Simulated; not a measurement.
**YHSe: straining the crystal, uniaxial strain along a**

An exercise on one series of results from a longer session: the logs are not shown, and one member is left open.

Method: DFT PBE, scalar-relativistic, plane waves, PAW.

2 further runs of the same task are left out: 2 set aside as unsound or not needed.

## The system as given

The structure is hexagonal, space group P-6m2 (No. 187). The conventional cell has a = 3.844 Å, b = 3.844 Å, c = 3.917 Å, α = 90.00°, β = 90.00°, γ = 120.00°. Around Y (site symmetry -6m2) lie 3 H at 2.22 Å and 6 Se at 2.96 Å. H (site symmetry -6m2) is surrounded by 3 Y at 2.22 Å. Se (site symmetry -6m2) is surrounded by 6 Y at 2.96 Å and 6 H at 2.96 Å.

As a file:

```
Y H Se
1.0
     3.84428    0.00000    0.00000
    -1.92214    3.32925    0.00000
     0.00000    0.00000    3.91692
Y H Se
1 1 1
Direct
  0.00000 0.00000 0.00000
  0.33333 0.66667 0.00000
  0.66667 0.33333 0.50000
```

It goes back to an entry of the Materials Project, which need not be the stable form.

This cell was relaxed beforehand with the same method: volume 16.71 Å³/atom, gap on the mesh 1.54 eV.

The first run:

Contents of input.yaml:

```yaml
crystal:
  lattice:
    - [3.8442848443, 0.0, 0.0]
    - [-1.9221424222, 3.3292483346, 0.0]
    - [0.0, 0.0, 3.9169232728]
  atoms:
    - { symbol: "Y", position: [0.0, 0.0, 0.0] }
    - { symbol: H, position: [0.3333333333, 0.6666666667, 0.0] }
    - { symbol: Se, position: [0.6666666667, 0.3333333333, 0.5] }
basis:
  ecutwfc: 420
kpoints:
  mp_grid: { grid: [9, 9, 8] }
hamiltonian:
  xc: pbe
scf:
  occupations: { method: gaussian, width: 0.02 }
output:
  forces: true
  stress: true
  eigenvalues: true
```

Command:

```bash
> dft run input.yaml --threads 1 --pin off --max-ram 1331MiB --backend cpu --events-out ev --progress --plain --runs-dir out
```

Steps of the session up to this table: Reference cell for the strains; Seeking the band edges; Strain -1.0 %; Seeking the band edges at -1.0 %; The cell strained by +1.0 %; Seeking the band edges at +1.0 %; The cell strained by -2.0 %; Band edges over the zone at -2.0 %; The cell strained by +2.0 %; The gap over the whole zone at +2.0 %; Strain -3.0 %; Band edges over the zone at -3.0 %; At +3.0 %; Band edges over the zone at +3.0 %.

One of the session's tables, all rows but one given; the rest of the session is left out.

Lengths are those of the vectors of the cell that was run; stresses in GPa:

| strain (%) | ΔE (meV/atom) | a (Å) | c (Å) |
| --- | --- | --- | --- |
| -3.0 | 7.5 | 3.729 | 3.935 |
| -2.0 | 3.3 | 3.767 | 3.928 |
| -1.0 | ? | ? | ? |
| +0.0 | 0.0 | 3.844 | 3.917 |
| +1.0 | 0.8 | 3.883 | 3.911 |
| +2.0 | 3.0 | 3.921 | 3.906 |
| +3.0 | 6.6 | 3.960 | 3.902 |

Q: Estimate the row for strain (%) = -1.0 from the others.

Worked estimate for «ΔE (meV/atom)». A straight line through the neighbours (-2.0, 3.3) and (0.0, 0.0) gives 3.3 + (0.0 − 3.3) × (-1.0 + 2.0) / (0.0 + 2.0) = 1.6; a parabola fitted to 4 rows on both sides gives 0.8.

As computed: ΔE (meV/atom): 0.8; a (Å): 3.806; c (Å): 3.922. In «ΔE (meV/atom)» the line misses by +0.8 and the parabola by 0.0.

ΔE is over the unstrained cell. Stress in GPa, positive in compression, on the Cartesian axes of the input.

Caveats from the session: Warnings in the runs' records: symmetry narrowed by cell relaxation, structure snapped to symmetry, near symmetry operations not taken.

Time and hardware: 14 of the runs behind this (inputs of 3 atoms) took 6.3 to 99 s of wall time each (median 34 s), on one thread (processor not recorded). Of these: PBE single point, 6.3 s; PBE cell relaxation (6 runs), 91 to 99 s each. The times give a sense of scale, and aren't a controlled comparison. The program was a development build.
